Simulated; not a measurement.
Crystal: SiO2.

```
Si O
1.0
    -2.47729    2.47729    3.65567
     2.47729   -2.47729    3.65567
     2.47729    2.47729   -3.65567
Si O
2 4
Direct
  0.75000 0.25000 0.50000
  0.00000 0.00000 0.00000
  0.87500 0.02821 0.65321
  0.77821 0.12500 0.15321
  0.97179 0.62500 0.84679
  0.37500 0.22179 0.34679
```

The cell comes from a database or a generator and needn't be the stable form of this composition.

Base run:

| Quantity | Value |
| --- | --- |
| Program | unnamed code |
| Functional | BLYP |
| Potentials or basis | built-in PAW |
| Cutoff | 420 eV |
| Density cutoff | 1680 eV |
| k mesh | 8 × 8 × 8 |
| Occupations | fermi-dirac, width 0.05 eV |
| Spin | no spin polarisation |

Its results: band gap on the k mesh 5.94 eV, direct; pressure 5.6 GPa; largest force 0.278 eV/Å.

Q: After a change of settings the same cell gave: band gap on the k mesh 5.89 eV, direct; pressure 2.2 GPa; largest force 0.146 eV/Å. Which change was it?
A. functional from BLYP to LDA; occupations from fermi-dirac, width 0.05 eV to fixed; potential files from those of the base run to others of the same set
B. functional from BLYP to PBEsol
C. functional from BLYP to r2SCAN; cutoff from 420 eV to 500 eV; density cutoff from 1680 eV to 2000 eV; occupations from fermi-dirac, width 0.05 eV to fixed; potential files from those of the base run to others of the same set

A: B.

PBEsol binds more tightly than BLYP, so the same cell stands under less pressure.

Caveats: the PAW data sets come from PBE, with cores solved anew for the run's functional, which leaves a small shift of forces and pressure; the potentials were made for another functional, which shifts forces and pressure (some runs).

Not every run made on this cell is shown here.

Wall time of the runs with 6 atoms in the input: LDA band structure, 4.4 s on 2 threads; r2SCAN band structure, 9.7 s on 2 threads; BLYP band structure, 19 s on 2 threads; PBEsol band structure, 22 s on one thread. They ran on various AMD EPYC, Arm Neoverse and Intel Xeon processors. The times give a sense of scale, and aren't a controlled comparison. The hosts were shared with other jobs. The program was a development build.
